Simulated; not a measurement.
# CsPb2Cl5: relaxation and properties

The task, for CsPb2Cl5: find the equilibrium cell and compute bands, density of states and charges.

Program: an electronic-structure code. Level of theory: DFT PBE, scalar-relativistic, plane waves, PAW. These are calculated values, not measurements.

**Measured values to compare with.**

“High-Pressure Structural and Optical Studies of Pure Low-Dimensional Cesium Lead Chlorides CsPb2Cl5 and Cs4PbCl6”, 2024, pmc:11061828 reports, for a bulk crystal of CsPb2Cl5: band gap 4.269 ± 0.003 eV (direct); lattice constant a 8.1187 ± 0.0002 Å at 300 K; lattice constant c 14.7489 ± 0.0005 Å at 300 K.

How close the calculation comes is told below.

## 1. The system as given

It takes space group I4/mcm (No. 140, tetragonal). Conventional cell: a = 8.107 Å, b = 8.107 Å, c = 14.698 Å, α = 90.00°, β = 90.00°, γ = 90.00°. Cs (site symmetry 422) is surrounded by 10 Cl at 3.57 to 3.67 Å. Pb (site symmetry m2m) has 4 Cl at 2.74 to 3.02 Å as nearest neighbours. Cl (site symmetry m) is surrounded by 3 Pb at 2.74 to 3.21 Å and 2 Cs at 3.57 Å. Cl (site symmetry 4/m) is surrounded by 4 Pb at 3.02 Å and 2 Cs at 3.67 Å.

Structure file:

```xyz
16
Lattice="-4.0535 4.0535 7.3490 4.0535 -4.0535 7.3490 4.0535 4.0535 -7.3490" Properties=species:S:1:pos:R:3 pbc="T T T"
Cs    0.0000    0.0000    3.6745
Cs    0.0000    0.0000   11.0235
Pb    1.3651    2.6884    0.0000
Pb    5.4186    1.3651    0.0000
Pb    2.6884    1.3651    7.3490
Pb   -1.3651    2.6884    7.3490
Cl    2.7977    1.2558    1.8461
Cl    2.7977   -1.2558    9.1951
Cl    1.2558    2.7977    9.1951
Cl    1.2558    5.3093    1.8461
Cl    2.7977   -1.2558    5.5029
Cl    2.7977    1.2558   -1.8461
Cl    1.2558    5.3093   -1.8461
Cl    1.2558    2.7977    5.5029
Cl    0.0000    0.0000    0.0000
Cl    0.0000    0.0000    7.3490
```

Source of the structure: the Crystallography Open Database.

## 2. Probe: one point at the start

File input.yaml:

```yaml
crystal:
  lattice:
    - [-4.0535, 4.0535, 7.349]
    - [4.0535, -4.0535, 7.349]
    - [4.0535, 4.0535, -7.349]
  atoms:
    - { symbol: Cs, position: [0.25, 0.25, 0.0] }
    - { symbol: Cs, position: [0.75, 0.75, 0.0] }
    - { symbol: Pb, position: [0.33162, 0.16838, 0.5] }
    - { symbol: Pb, position: [0.16838, 0.66838, 0.83676] }
    - { symbol: Pb, position: [0.66838, 0.83162, 0.5] }
    - { symbol: Pb, position: [0.83162, 0.33162, 0.16324] }
    - { symbol: Cl, position: [0.2805, 0.4707, 0.5] }
    - { symbol: Cl, position: [0.4707, 0.9707, 0.1902] }
    - { symbol: Cl, position: [0.9707, 0.7805, 0.5] }
    - { symbol: Cl, position: [0.7805, 0.2805, 0.8098] }
    - { symbol: Cl, position: [0.2195, 0.7195, 0.1902] }
    - { symbol: Cl, position: [0.0293, 0.2195, 0.5] }
    - { symbol: Cl, position: [0.5293, 0.0293, 0.8098] }
    - { symbol: Cl, position: [0.7195, 0.5293, 0.5] }
    - { symbol: Cl, position: [0.0, 0.0, 0.0] }
    - { symbol: Cl, position: [0.5, 0.5, 0.0] }
basis:
  ecutwfc: 420
kpoints:
  mp_grid: { grid: [4, 4, 4] }
hamiltonian:
  xc: pbe
scf:
  occupations: { method: gaussian, width: 0.1 }
output:
  forces: true
  stress: true
  eigenvalues: true
```

Command:

```sh
> dft run input.yaml --threads 8 --pin off --max-ram 22528MiB --backend cpu --events-out ev --progress --plain --runs-dir out
```

The program printed, shortened:

```text
[...]
SCF converged after 6 iterations
Free energy (F): -69784.449814 eV
[...]
E sigma→0 (E₀):  -69784.449814 eV
Fermi energy:    5.391428 eV
[...]
--- Forces (eV/Å), atoms counted from 1 ---
  atom   1  Cs    -0.00000000    -0.00000000    -0.00000000
  atom   2  Cs    -0.00000000     0.00000000     0.00000000
  atom   3  Pb    -0.13983348     0.13983348    -0.00000000
  atom   4  Pb    -0.13983348    -0.13983348    -0.00000000
  atom   5  Pb     0.13983348    -0.13983348     0.00000000
  atom   6  Pb     0.13983348     0.13983348     0.00000000
  atom   7  Cl     0.07138941    -0.07138941     0.12989426
  atom   8  Cl     0.07138941     0.07138941     0.12989426
[...]
--- Stress (GPa, compression-positive) ---
        1.721315       0.000000      -0.000000
        0.000000       1.721315      -0.000000
       -0.000000       0.000000       1.837456
  P = ⅓ Tr σ = 1.7600 GPa (17.600 kbar)
--- Band table (eV; the first three rows and the last of 13) ---
[...]
```

It took 13 s on 8 threads of Intel Xeon at 2.50GHz (Skylake/Cascade Lake), shared host; peak memory 2.3 GiB.

Read-out: pressure 1.8 GPa, largest force 0.20 eV/Å, gap on this mesh 3.79 eV.

[end of part 1 of 4]
